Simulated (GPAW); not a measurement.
**W: relaxation of cell and atoms with LDA**

W:

```
CELL_PARAMETERS angstrom
-1.58234 1.58234 1.58234
1.58234 -1.58234 1.58234
1.58234 1.58234 -1.58234
ATOMIC_POSITIONS crystal
W 0.00000 0.00000 0.00000
```

- Program: GPAW 26.7.0
- Task: relaxation of cell and atoms
- Functional: LDA
- Potentials or basis: the program's PAW data sets (release 1.2.1) made for this functional
- Cutoff: 600 eV
- Basis: pw
- k mesh: 12 × 12 × 12
- Occupations: fermi-dirac, width 0.05 eV
- Spin: no spin polarisation
- Maxiter: 150
- Optimizer: BFGS
- Fmax: 0.02 eV/Å
- Max steps: 40
- Convergence: density=1e-05 forces=0.0001

```json
{
 "Relaxed volume": "15.35 Å³/atom",
 "Relaxed cell": "a = 2.712 Å, b = 2.712 Å, c = 2.712 Å, α = 109.47°, β = 109.47°, γ = 109.47°",
 "Space group after relaxing (to 0.05 Å)": "Im-3m (No. 229)",
 "Energy gained by relaxing": "15.7 meV/atom",
 "Ionic steps": "3",
 "Pressure after relaxing": "-0.1 GPa",
 "Band gap on the k mesh": "none (metal or under the smearing width)"
}
```

Step by step:
```tsv
step	energy change (eV)	largest force (eV/Å)	pressure (GPa)	volume (Å³)
1	0.0000	0.0000	-9.86	15.85
2	-0.0141	0.0000	3.26	15.20
3	-0.0157	0.0000	-0.10	15.35
```

Final structure:
```cif
data_structure
_symmetry_space_group_name_H-M 'P 1'
_symmetry_Int_Tables_number 1
_cell_length_a 2.7119
_cell_length_b 2.7119
_cell_length_c 2.7119
_cell_angle_alpha 109.471
_cell_angle_beta 109.471
_cell_angle_gamma 109.471
_cell_volume 15.35
loop_
_atom_site_label
_atom_site_type_symbol
_atom_site_fract_x
_atom_site_fract_y
_atom_site_fract_z
_atom_site_occupancy
W1 W 0.00000 0.00000 0.00000 1
```

Levels at points of the mesh, in eV from the Fermi level:
| k point | band 3 | band 4 | band 5 | band 6 | band 7 | band 8 | band 9 | band 10 | band 11 | band 12 |
| --- | --- | --- | --- | --- | --- | --- | --- | --- | --- | --- |
| (0.00, 0.00, 0.00) | -37.63 | -37.63 | -9.69 | -1.27 | -1.27 | -1.27 | 2.29 | 2.29 | 14.97 | 14.97 |
| (0.50, 0.50, 0.00) | -38.09 | -37.64 | -6.41 | -3.69 | 0.93 | 2.21 | 3.21 | 6.47 | 11.61 | 11.82 |
| (0.50, 0.50, 0.50) | -38.63 | -38.63 | -6.06 | -6.06 | 5.42 | 5.42 | 5.42 | 8.62 | 8.62 | 8.62 |

It took 20 s on 1 thread of Arm Neoverse V2 (shared host), peak memory 0.17 GiB.

Caveat: the real-space grid changes only in steps as the cell moves. Zero-point motion and thermal expansion aren't in these numbers.
